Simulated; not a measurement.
This is a single-point calculation with a PAW code on ZnCdSe2 (R3m) from a database of computed structures; the level of theory is r2SCAN. The cell was relaxed with r2SCAN and then strained, so it isn't that functional's minimum.

Input file:
```yaml
crystal:
  lattice:
    - [2.0794353794, 1.200562576, 6.8631730678]
    - [-2.0794353794, 1.200562576, 6.8631730678]
    - [0.0, -2.4011251521, 6.8631730678]
  atoms:
    - { symbol: Zn, position: [0.4995938612, 0.4995938612, 0.4995938612] }
    - { symbol: Cd, position: [0.0018290935, 0.0018290935, 0.0018290935] }
    - { symbol: Se, position: [0.1302496755, 0.1302496755, 0.1302496755] }
    - { symbol: Se, position: [0.6183273698, 0.6183273698, 0.6183273698] }
kpoints:
  mp_grid: { grid: [8, 8, 8] }
  band_path:
    path:
      - [0.0, 0.0, 0.0]
      - [-0.5, -0.5, -0.5]
      - [-0.5, -0.1870665856, -0.8129334144]
      - [-0.1870665856, 0.1870665856, -0.5]
      - [0.0, 0.0, -0.5]
      - [0.0, 0.3435332928, -0.3435332928]
      - [-0.3435332928, 0.0, -0.6564667072]
      - [-0.5, 0.0, -0.5]
    npoints: 1
hamiltonian:
  xc: r2scan
scf:
  occupations: { method: fixed }
  n_extra_bands: 5
output:
  forces: true
  stress: true
  eigenvalues: true
```

Run as `dft run input.yaml --threads 4 --pin off --max-ram 4608MiB --backend cpu --events-out ev --progress --plain --runs-dir out`. It took 19 s on 4 threads of Arm Neoverse V1, on a shared host, load about 0.3 per core; peak host memory 0.72 GiB.

Abridged output:
```
scf.n_extra_bands = 5 over 32 filled bands (N_el = 64.0): the run solves 37 bands
Functional definition: r2SCAN
Crystal: 4 atoms, lattice volume = 102.803 Å³
Basis set: ecut = 500 eV, 2617 PW (Γ), FFT grids on a1−a3, a2−a3, a3
Symmetry: 6 space group operations
Space group: R3m (ITA 160)
k-points: 65 of 512 (time reversal used)
SCF iter   1: HF=-22553.219749 eV  Δρ=1.03e-2  dr2=5.38e-2
preconditioner: auto → Resta (q_TF=auto, 2.521 Å⁻¹)  ε∞=4.6  [insulator: Δε(μ)=1.189 eV  ℏωp=22.0 eV]
SCF iter   2: HF=-22553.224249 eV  Δρ=2.58e-3  dr2=4.90e-3
SCF iter   3: HF=-22553.223744 eV  Δρ=2.50e-3  dr2=3.49e-3
SCF iter   4: HF=-22553.223884 eV  Δρ=3.32e-4  dr2=1.39e-4
SCF iter   5: HF=-22553.223944 eV  Δρ=1.74e-4  dr2=3.46e-5
SCF iter   6: HF=-22553.223956 eV  Δρ=4.25e-5  dr2=2.55e-6
SCF iter   7: HF=-22553.223957 eV  Δρ=2.06e-5  dr2=4.07e-7
SCF iter   8: HF=-22553.223957 eV  Δρ=8.42e-6  dr2=7.50e-8
SCF 1 converged in 8 iterations: F = -22553.223957 eV  dr2 = 7.50e-8
Free energy (F): -22553.223957 eV
Fermi energy:    6.810202 eV
--- Per-component energies (eV) ---
  E_band       = -1334.718635
  E_kinetic    = 873.511012
  E_local      = -10852.431175
  E_nonlocal   = -537.295099
  E_hartree    = 5110.561066
  E_xc         = -488.551177
  E_vxc        = -510.509053
  E_paw        = -9807.387072
  E_vpaw       = -559.707152
  E_vtau       = 30.571439
  E_ewald      = -6847.354109
  E_core_change = -4.276930
--- Forces (eV/Å), atoms counted from 1 ---
  atom   1  Zn      0.00000      0.00000      0.00252
  atom   2  Cd      0.00000      0.00000      0.00176
  atom   3  Se      0.00000      0.00000    -0.00161
  atom   4  Se      0.00000      0.00000    -0.00268
--- Stress (GPa, compression-positive) ---
       -0.027129       0.000000       0.000000
        0.000000      -0.027129       0.000000
        0.000000       0.000000      -0.003813
  P = ⅓ Tr σ = -0.0194 GPa (-0.194 kbar)
--- Band table (eV; the first three rows and the last of 65) ---
  k-point 0: bands = […, 1.9093, 5.8462, 5.8462, 6.6274, 6.8102, 6.8102, 8.0098, 9.7629, 13.0009, 13.0153, …]
  k-point 1: bands = […, 2.0389, 5.1133, 5.7038, 5.8375, 6.5162, 6.6050, 8.9625, 10.4141, 12.6160, 13.1393, …]
  k-point 2: bands = […, 2.3266, 4.0244, 4.5366, 5.3944, 6.0439, 6.1569, 10.0655, 11.0786, 12.1802, 13.0049, …]
  k-point 64: bands = […, 3.7512, 3.9605, 6.0354, 6.0354, 6.5572, 6.5572, 9.3189, 10.1043, 12.5534, 13.3161, …]
```

The rows of the band table are 0: (0, 0, 0) = Γ, 1: (0, 0, 1/8), 2: (0, 0, 1/4), 64: (-1/2, -1/2, -1/2) = T.

Levels at the listed points, from bands.tsv (eV from the Fermi energy, bands near the gap, counted from 0):
```tsv
# k_distance	band_27	band_28	band_29	band_30	band_31	band_32	band_33	band_34	band_35
# fermi_ev = 6.810202
# [0, 0, 0] at k_distance = 0.000000
# [-0.5, -0.5, -0.5] at k_distance = 0.457746
# [-0.5, -0.1870665856, -0.8129334144] at k_distance = 1.403300
# [-0.1870665856, 0.1870665856, -0.5] at k_distance = 1.726602
# [0, 0, -0.5] at k_distance = 2.291839
# [0, 0.3435332928, -0.3435332928] at k_distance = 2.833468
# [-0.3435332928, 0, -0.6564667072] at k_distance = 3.143266
# [-0.5, 0, -0.5] at k_distance = 3.616043
# levels_relative_to = fermi_ev
0.000	-0.964	-0.964	-0.183	0.000	0.000	1.200	2.953	6.191	6.205
0.458	-2.850	-0.775	-0.775	-0.253	-0.253	2.509	3.294	5.743	6.506
1.403	-4.143	-2.872	-2.512	-1.656	-1.523	4.151	4.346	5.741	6.269
1.727	-4.143	-2.872	-2.512	-1.656	-1.523	4.151	4.346	5.741	6.269
2.292	-3.992	-2.374	-2.250	-1.788	-1.219	3.701	4.478	5.315	5.913
2.833	-4.120	-2.979	-2.465	-1.723	-1.513	4.056	4.796	5.522	6.242
3.143	-4.120	-2.979	-2.465	-1.723	-1.513	4.056	4.796	5.522	6.242
3.616	-4.327	-2.128	-2.097	-0.932	-0.775	2.741	3.336	3.913	6.772
```
In order the rows are Γ, T, H₂, H₀, L, S₀, S₂, F.

The r2SCAN gap is direct at Γ: 1.20 eV. The mean stress is close to zero (-0.02 GPa).

Calculated for a static, non-magnetic cell.

Spin-orbit coupling is left out.
